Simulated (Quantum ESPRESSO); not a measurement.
# InP (P6_3mc) in Quantum ESPRESSO: further runs

Aim: see how the results for InP move with the level of theory and the settings. Levels: LDA, PBEsol. Tasks: dielectric tensor.

All numbers are computed with Quantum ESPRESSO 7.5; they aren't measurements. Logs are shortened: lines on timing, memory, paths and dates and some standing lists are left out, and cuts for length are marked.

## 1. The crystal as given

The structure is hexagonal, space group P6_3mc (No. 186). The conventional cell has a = 4.168 Å, b = 4.168 Å, c = 6.840 Å, α = 90.00°, β = 90.00°, γ = 120.00°. In (site symmetry 3m) is surrounded by 4 P at 2.55 to 2.56 Å. P (site symmetry 3m) has 4 In at 2.55 to 2.56 Å as nearest neighbours.

Measurements of this composition are mostly on another form, of space group No. 216.

## 2. Dielectric tensor, LDA

Contents of pw.in:

```
&CONTROL
  calculation = 'scf'
  prefix = 'pwscf'
  outdir = './tmp'
  pseudo_dir = './pseudo'
  tprnfor = .true.
  tstress = .true.
  disk_io = 'low'
/
&SYSTEM
  ibrav = 0
  celldm(1) = 8
  nat = 4
  ntyp = 2
  ecutwfc = 70
  nbnd = 26
  occupations = 'smearing'
  smearing = 'fd'
  degauss = 0.00367493
/
&ELECTRONS
  conv_thr = 8d-10
  electron_maxstep = 120
  mixing_beta = 0.5
/
ATOMIC_SPECIES
In   114.8180 In.upf
P     30.9738 P.upf
CELL_PARAMETERS alat
  0.9845734489840   0.0000000000000   0.0000000000000
 -0.4922867244802   0.8526656187018   0.0000000000000
  0.0000000000000   0.0000000000000   1.6157134909325
ATOMIC_POSITIONS crystal
In     0.3333333333    0.6666666667    0.0001962500
In     0.6666666667    0.3333333333    0.5001962500
P      0.3333333333    0.6666666667    0.3748047500
P      0.6666666667    0.3333333333    0.8748047500
K_POINTS automatic
6 6 4 0 0 1
```

Contents of gamma.in:

```
&CONTROL
  calculation = 'bands'
  prefix = 'pwscf'
  outdir = './tmp'
  pseudo_dir = './pseudo'
  disk_io = 'low'
  verbosity = 'high'
/
&SYSTEM
  ibrav = 0
  celldm(1) = 8
  nat = 4
  ntyp = 2
  ecutwfc = 70
  nbnd = 26
  occupations = 'smearing'
  smearing = 'fd'
  degauss = 0.00367493
/
&ELECTRONS
  conv_thr = 1d-08
  electron_maxstep = 120
  mixing_beta = 0.5
  diago_full_acc = .true.
  startingwfc = 'random'
/
ATOMIC_SPECIES
In   114.8180 In.upf
P     30.9738 P.upf
CELL_PARAMETERS alat
  0.9845734489840   0.0000000000000   0.0000000000000
 -0.4922867244802   0.8526656187018   0.0000000000000
  0.0000000000000   0.0000000000000   1.6157134909325
ATOMIC_POSITIONS crystal
In     0.3333333333    0.6666666667    0.0001962500
In     0.6666666667    0.3333333333    0.5001962500
P      0.3333333333    0.6666666667    0.3748047500
P      0.6666666667    0.3333333333    0.8748047500
K_POINTS crystal
1
0.0 0.0 0.0 1
```

Contents of scf2.in:

```
&CONTROL
  calculation = 'scf'
  prefix = 'pwscf'
  outdir = './tmp'
  pseudo_dir = './pseudo'
  tprnfor = .true.
  tstress = .true.
  disk_io = 'low'
/
&SYSTEM
  ibrav = 0
  celldm(1) = 8
  nat = 4
  ntyp = 2
  ecutwfc = 70
  nbnd = 26
  occupations = 'fixed'
/
&ELECTRONS
  conv_thr = 1d-13
  electron_maxstep = 120
  mixing_beta = 0.5
  startingpot = 'file'
/
ATOMIC_SPECIES
In   114.8180 In.upf
P     30.9738 P.upf
CELL_PARAMETERS alat
  0.9845734489840   0.0000000000000   0.0000000000000
 -0.4922867244802   0.8526656187018   0.0000000000000
  0.0000000000000   0.0000000000000   1.6157134909325
ATOMIC_POSITIONS crystal
In     0.3333333333    0.6666666667    0.0001962500
In     0.6666666667    0.3333333333    0.5001962500
P      0.3333333333    0.6666666667    0.3748047500
P      0.6666666667    0.3333333333    0.8748047500
K_POINTS automatic
6 6 4 0 0 1
```

Contents of ph.in:

```
dielectric of InP
&INPUTPH
  prefix = 'pwscf'
  outdir = './tmp'
  tr2_ph = 1d-18
  fildyn = 'dyn'
  niter_ph = 90
  alpha_mix(1) = 0.7
  epsil = .true.
  trans = .false.
  zeu = .true.
/
0.0000000000 0.0000000000 0.0000000000
```

Potentials or basis: PseudoDojo 0.4.1 SR LDA standard.

Launch:

```sh
$ OMP_NUM_THREADS=1 pw.x -in pw.in > pw.out
$ OMP_NUM_THREADS=1 pw.x -in gamma.in > gamma.out
$ OMP_NUM_THREADS=1 pw.x -in scf2.in > scf2.out
$ OMP_NUM_THREADS=1 ph.x -in ph.in > ph.out
```

pw.out:

```text
This program is part of the open-source Quantum ESPRESSO suite
     for quantum simulation of materials; please cite
         "P. Giannozzi et al., J. Phys.:Condens. Matter 21 395502 (2009);
         "P. Giannozzi et al., J. Phys.:Condens. Matter 29 465901 (2017);
         "P. Giannozzi et al., J. Chem. Phys. 152 154105 (2020);
     in publications or presentations arising from this work. More details at

     Message from routine setup:
     using ibrav=0 with symmetry is DISCOURAGED, use correct ibrav instead

     G-vector sticks info
     --------------------
     sticks:   dense  smooth     PW     G-vecs:    dense   smooth      PW
     Sum        1189    1189    349                54837    54837    8389

     Using Slab Decomposition

     bravais-lattice index     =            0
     lattice parameter (alat)  =       8.0000  a.u.
     unit-cell volume          =     694.4823 (a.u.)^3
     number of atoms/cell      =            4
     number of atomic types    =            2
     number of electrons       =        36.00
     number of Kohn-Sham states=           26
     kinetic-energy cutoff     =      70.0000  Ry
     charge density cutoff     =     280.0000  Ry
     scf convergence threshold =      8.0E-10
     mixing beta               =       0.5000
     number of iterations used =            8  plain     mixing
     Exchange-correlation= SLA  PW   NOGX NOGC
                           (   1   4   0   0   0   0   0)

     celldm(1)=   8.000000  celldm(2)=   0.000000  celldm(3)=   0.000000
     celldm(4)=   0.000000  celldm(5)=   0.000000  celldm(6)=   0.000000

     crystal axes: (cart. coord. in units of alat)
               a(1) = (   0.984573   0.000000   0.000000 )
               a(2) = (  -0.492287   0.852666   0.000000 )
               a(3) = (   0.000000   0.000000   1.615713 )

     reciprocal axes: (cart. coord. in units 2 pi/alat)
               b(1) = (  1.015668  0.586396 -0.000000 )
               b(2) = (  0.000000  1.172793  0.000000 )
               b(3) = (  0.000000 -0.000000  0.618922 )

     PseudoPot. # 1 for In read from file:
     In.upf
     Pseudo is Norm-conserving + core correction, Zval = 13.0
     Generated using ONCVPSP code by D. R. Hamann
     Using radial grid of 1894 points,  6 beta functions with:
                l(1) =   0
                l(2) =   0
                l(3) =   1
                l(4) =   1
                l(5) =   2
                l(6) =   2

     PseudoPot. # 2 for P  read from file:
     P.upf
     Pseudo is Norm-conserving + core correction, Zval =  5.0
     Generated using ONCVPSP code by D. R. Hamann
     Using radial grid of 1298 points,  6 beta functions with:
                l(1) =   0
                l(2) =   0
                l(3) =   1
                l(4) =   1
                l(5) =   2
                l(6) =   2

     atomic species   valence    mass     pseudopotential
     In               13.00   114.81800     In( 1.00)
     P                 5.00    30.97380     P ( 1.00)

     12 Sym. Ops. (no inversion) found ( 6 have fractional translation)

   Cartesian axes

     site n.     atom                  positions (alat units)
         1        In     tau(   1) = (  -0.0000000   0.5684437   0.0003171  )
         2        In     tau(   2) = (   0.4922867   0.2842219   0.8081738  )
         3        P      tau(   3) = (  -0.0000000   0.5684437   0.6055771  )
         4        P      tau(   4) = (   0.4922867   0.2842219   1.4134338  )

     number of k points=    14  Fermi-Dirac smearing, width (Ry)=  0.0037
                       cart. coord. in units 2pi/alat
        k(    1) = (   0.0000000   0.0000000   0.0773652), wk =   0.0277778
        k(    2) = (   0.0000000   0.0000000   0.2320956), wk =   0.0277778
        k(    3) = (   0.0000000   0.1954654   0.0773652), wk =   0.1666667
        k(    4) = (   0.0000000   0.1954654   0.2320956), wk =   0.1666667
        k(    5) = (   0.0000000   0.3909309   0.0773652), wk =   0.1666667
        k(    6) = (   0.0000000   0.3909309   0.2320956), wk =   0.1666667
        k(    7) = (   0.0000000  -0.5863963   0.0773652), wk =   0.0833333
        k(    8) = (   0.0000000  -0.5863963   0.2320956), wk =   0.0833333
        k(    9) = (   0.1692780   0.2931982   0.0773652), wk =   0.1666667
        k(   10) = (   0.1692780   0.2931982   0.2320956), wk =   0.1666667
        k(   11) = (   0.1692780   0.4886636   0.0773652), wk =   0.3333333
        k(   12) = (   0.1692780   0.4886636   0.2320956), wk =   0.3333333
        k(   13) = (   0.3385561   0.5863963   0.0773652), wk =   0.0555556
        k(   14) = (   0.3385561   0.5863963   0.2320956), wk =   0.0555556

     Dense  grid:    54837 G-vectors     FFT dimensions: (  45,  45,  72)

     Initial potential from superposition of free atoms

     starting charge      35.9939, renormalised to      36.0000
     Starting wfcs are   26 randomized atomic wfcs

     Self-consistent Calculation

     iteration #  1     ecut=    70.00 Ry     beta= 0.50
     Davidson diagonalization with overlap
     ethr =  1.00E-02,  avg # of iterations =  4.8

     Threshold (ethr) on eigenvalues was too large:
     Diagonalizing with lowered threshold

     Davidson diagonalization with overlap
     ethr =  5.21E-04,  avg # of iterations =  1.8

     total energy              =    -292.83152327 Ry
     estimated scf accuracy    <       0.18744734 Ry

     iteration #  2     ecut=    70.00 Ry     beta= 0.50
     Davidson diagonalization with overlap
     ethr =  5.21E-04,  avg # of iterations =  2.0

     total energy              =    -292.87165951 Ry
     estimated scf accuracy    <       0.01313999 Ry

     iteration #  3     ecut=    70.00 Ry     beta= 0.50
     Davidson diagonalization with overlap
     ethr =  3.65E-05,  avg # of iterations =  4.8

     total energy              =    -292.87217390 Ry
     estimated scf accuracy    <       0.00234216 Ry

     iteration #  4     ecut=    70.00 Ry     beta= 0.50
     Davidson diagonalization with overlap
     ethr =  6.51E-06,  avg # of iterations =  3.0

     total energy              =    -292.87230093 Ry
     estimated scf accuracy    <       0.00008045 Ry

     iteration #  5     ecut=    70.00 Ry     beta= 0.50
     Davidson diagonalization with overlap
     ethr =  2.23E-07,  avg # of iterations =  3.5

     total energy              =    -292.87232505 Ry
     estimated scf accuracy    <       0.00000110 Ry

     iteration #  6     ecut=    70.00 Ry     beta= 0.50
     Davidson diagonalization with overlap
     ethr =  3.06E-09,  avg # of iterations =  4.7

     total energy              =    -292.87232599 Ry
     estimated scf accuracy    <       0.00000065 Ry

     iteration #  7     ecut=    70.00 Ry     beta= 0.50
     Davidson diagonalization with overlap
     ethr =  1.81E-09,  avg # of iterations =  2.0

     total energy              =    -292.87232620 Ry
     estimated scf accuracy    <       0.00000008 Ry

     iteration #  8     ecut=    70.00 Ry     beta= 0.50
     Davidson diagonalization with overlap
     ethr =  2.14E-10,  avg # of iterations =  1.0

     total energy              =    -292.87232619 Ry
     estimated scf accuracy    <       0.00000002 Ry

     iteration #  9     ecut=    70.00 Ry     beta= 0.50
     Davidson diagonalization with overlap
     ethr =  4.85E-11,  avg # of iterations =  2.2

     total energy              =    -292.87232620 Ry
     estimated scf accuracy    <          1.5E-09 Ry

     iteration # 10     ecut=    70.00 Ry     beta= 0.50
     Davidson diagonalization with overlap
     ethr =  4.14E-12,  avg # of iterations =  2.4

     End of self-consistent calculation

          k = 0.0000 0.0000 0.0774 (  6863 PWs)   bands (ev):

    -7.6676  -7.5657  -7.5541  -7.5541  -7.5348  -7.5348  -7.4331  -7.4331
    -7.4033  -7.4033  -4.7669  -3.2337   1.0596   5.6612   5.6612   5.8614
     6.6037   6.6037   7.6608   7.6975  10.5134  10.5134  10.6821  11.8984
    11.8984  13.8304

          k = 0.0000 0.0000 0.2321 (  6892 PWs)   bands (ev):

    -7.6382  -7.5960  -7.5495  -7.5495  -7.5414  -7.5414  -7.4234  -7.4234
    -7.4111  -7.4111  -4.4300  -3.8307   2.2647   4.0055   5.9022   5.9022
     6.2874   6.2874   8.0052   8.3784  10.8287  10.8287  10.9684  11.3728
    11.3728  12.4592

          k = 0.0000 0.1955 0.0774 (  6878 PWs)   bands (ev):

    -7.6817  -7.5914  -7.5477  -7.5420  -7.5200  -7.5192  -7.4386  -7.4315
    -7.4119  -7.4002  -4.4959  -3.0314   1.1623   4.2040   4.5964   5.2487
     6.1539   6.3155   8.4811   8.8095  10.3246  10.9489  11.0029  11.8480
    12.6906  13.0864

          k = 0.0000 0.1955 0.2321 (  6886 PWs)   bands (ev):

    -7.6566  -7.6200  -7.5382  -7.5358  -7.5274  -7.5263  -7.4298  -7.4220
    -7.4190  -7.4090  -4.1727  -3.5984   2.2020   3.5326   4.6496   5.4450
     5.5142   5.9475   8.8896   9.2177  10.2461  10.8563  11.4501  11.4729
    12.1105  12.5375

          k = 0.0000 0.3909 0.0774 (  6878 PWs)   bands (ev):

    -7.7103  -7.6485  -7.5299  -7.5242  -7.4903  -7.4903  -7.4482  -7.4260
    -7.4198  -7.3927  -3.7762  -2.5961   1.0315   2.6278   3.2014   4.6304
     5.4255   5.8078   8.4247   8.9106  10.5447  11.1851  11.4501  12.8556
    13.3680  14.0328

          k = 0.0000 0.3909 0.2321 (  6878 PWs)   bands (ev):

    -7.6923  -7.6668  -7.5211  -7.5131  -7.5055  -7.4990  -7.4374  -7.4278
    -7.4132  -7.4021  -3.5027  -3.0306   1.4161   2.0326   4.0761   4.9190
     5.2193   5.3953   8.2624   8.8754  10.0406  10.7790  12.2685  12.7791
    13.3431  13.4385

          k = 0.0000-0.5864 0.0774 (  6850 PWs)   bands (ev):

    -7.7239  -7.6766  -7.5224  -7.5190  -7.4775  -7.4765  -7.4534  -7.4297
    -7.4094  -7.3877  -3.1560  -2.4960   0.7821   1.6047   3.3309   4.3775
     4.8150   5.5858   8.3784   8.7008  10.3970  11.4493  11.5634  12.3193
    14.1844  15.5153

          k = 0.0000-0.5864 0.2321 (  6860 PWs)   bands (ev):

    -7.7092  -7.6900  -7.5160  -7.5050  -7.4992  -7.4876  -7.4385  -7.4268
    -7.4052  -7.3964  -2.9734  -2.6968   0.7763   1.1141   4.3042   4.6730
     5.1417   5.1613   8.0313   8.4729   9.9931  10.0978  12.4060  13.0115
    13.9194  14.3415

          k = 0.1693 0.2932 0.0774 (  6889 PWs)   bands (ev):

    -7.6994  -7.6327  -7.5317  -7.5316  -7.5006  -7.4985  -7.4407  -7.4328
    -7.4161  -7.3981  -3.9953  -2.7016   1.1636   3.1988   3.4402   4.3492
     5.5628   5.7373   9.1086   9.6999  10.4302  10.6500  11.5279  11.8822
    13.1572  13.3494

          k = 0.1693 0.2932 0.2321 (  6866 PWs)   bands (ev):

    -7.6800  -7.6524  -7.5261  -7.5234  -7.5081  -7.5052  -7.4332  -7.4309
    -7.4143  -7.4072  -3.7027  -3.1899   1.7604   2.5299   4.2004   4.6180
     5.1213   5.3385   9.0720   9.7655  10.5690  10.6383  11.3604  11.7963
    12.4927  13.2164

          k = 0.1693 0.4887 0.0774 (  6859 PWs)   bands (ev):

    -7.7120  -7.6730  -7.5273  -7.5133  -7.4861  -7.4814  -7.4442  -7.4295
    -7.4155  -7.3954  -3.2153  -2.4471   0.9125   1.8515   3.2976   3.7918
     4.8747   4.9664   9.3891   9.7587  10.0630  11.3204  11.7895  12.8616
    13.5151  14.0402

          k = 0.1693 0.4887 0.2321 (  6854 PWs)   bands (ev):

    -7.6995  -7.6833  -7.5136  -7.5093  -7.4987  -7.4918  -7.4355  -7.4281
    -7.4113  -7.4044  -3.0129  -2.6945   0.9711   1.3490   3.7988   4.3741
     4.5667   5.2915   8.7158   9.4223  10.4250  10.8533  11.4284  12.6966
    13.4196  13.6223

          k = 0.3386 0.5864 0.0774 (  6837 PWs)   bands (ev):

    -7.6946  -7.6946  -7.5316  -7.4906  -7.4906  -7.4871  -7.4316  -7.4267
    -7.4267  -7.4031  -2.6379  -2.6379   1.2539   1.2539   2.8176   4.2543
     4.2560   4.2560   9.2887  10.5142  10.5142  12.3836  12.3836  12.7446
    13.7383  13.7383

          k = 0.3386 0.5864 0.2321 (  6891 PWs)   bands (ev):

    -7.6927  -7.6927  -7.5141  -7.4967  -7.4967  -7.4952  -7.4282  -7.4209
    -7.4209  -7.4169  -2.6118  -2.6118   0.9697   0.9697   3.1514   3.7230
     5.0208   5.0208   9.2774   9.2774  10.4028  11.9519  12.0975  12.0975
    14.1376  14.1376

     the Fermi energy is     7.1401 ev

!    total energy              =    -292.87232620 Ry
     estimated scf accuracy    <          6.5E-11 Ry
     smearing contrib. (-TS)   =      -0.00000011 Ry
     internal energy E=F+TS    =    -292.87232609 Ry

     The total energy is F=E-TS. E is the sum of the following terms:
     one-electron contribution =    -102.14166977 Ry
     hartree contribution      =      74.29233767 Ry
     xc contribution           =     -87.07609079 Ry
     ewald contribution        =    -177.94690321 Ry

     convergence has been achieved in  10 iterations

     Forces acting on atoms (cartesian axes, Ry/au):

     atom    1 type  1   force =     0.00000000   -0.00000000   -0.00029097
     atom    2 type  1   force =     0.00000000    0.00000000   -0.00029097
     atom    3 type  2   force =     0.00000000    0.00000000    0.00029097
     atom    4 type  2   force =    -0.00000000   -0.00000000    0.00029097

     Total force =     0.000582     Total SCF correction =     0.000001

     Computing stress (Cartesian axis) and pressure

          total   stress  (Ry/bohr**3)                   (kbar)     P=      -27.11
  -0.00018449   0.00000000   0.00000000          -27.14        0.00        0.00
   0.00000000  -0.00018449   0.00000000            0.00      -27.14        0.00
   0.00000000   0.00000000  -0.00018386            0.00        0.00      -27.05

=------------------------------------------------------------------------------=
   JOB DONE.
=------------------------------------------------------------------------------=
```

Run time: 12 min. Hardware: 1 thread of Arm Neoverse V1, shared host; peak memory 0.14 GiB.

What came out:

```
Free energy                             : -3984.7310 eV
Pressure                                : -2.7 GPa
Largest force                           : 0.007 eV/Å
Electronic dielectric tensor (diagonal) : 14.37, 14.37, 10.63
Born charges (mean of the diagonal)     : In +2.45; P -2.62 e
```

Forces in eV/Å, atoms in the order of the input:
```
In   0.000  0.000 -0.007
In   0.000  0.000 -0.007
P    0.000  0.000  0.007
P    0.000  0.000  0.007
```

Levels at points of the mesh, in eV from the valence-band top:
```tsv
k point	band 15	band 16	band 17	band 18	band 19	band 20	band 21	band 22
(0.00, 0.00, 0.12)	-0.94	-0.74	0.00	0.00	1.06	1.09	3.91	3.91
```

Electronic dielectric tensor:
```
14.37  0.00  0.00
 0.00 14.37  0.00
 0.00  0.00 10.63
```

Born effective charge tensors (e):
atom 1, In
```
2.40 0.00 0.00
0.00 2.40 0.00
0.00 0.00 2.55
```
atom 2, In
```
2.40 0.00 0.00
0.00 2.40 0.00
0.00 0.00 2.55
```
atom 3, P
```
-2.68  0.00  0.00
 0.00 -2.68  0.00
 0.00  0.00 -2.52
```
atom 4, P
```
-2.68  0.00  0.00
 0.00 -2.68  0.00
 0.00  0.00 -2.52
```

Caveat: the mesh is thin for the dielectric tensor, Born charges and intensities, which usually come out too large; the gap on the mesh is small and may close between mesh points, in which case fixed occupations spoil the response; the Born charges break their sum rule by 0.35 e, a sign of too thin a mesh.

(Part 1 of 2 ends here.)
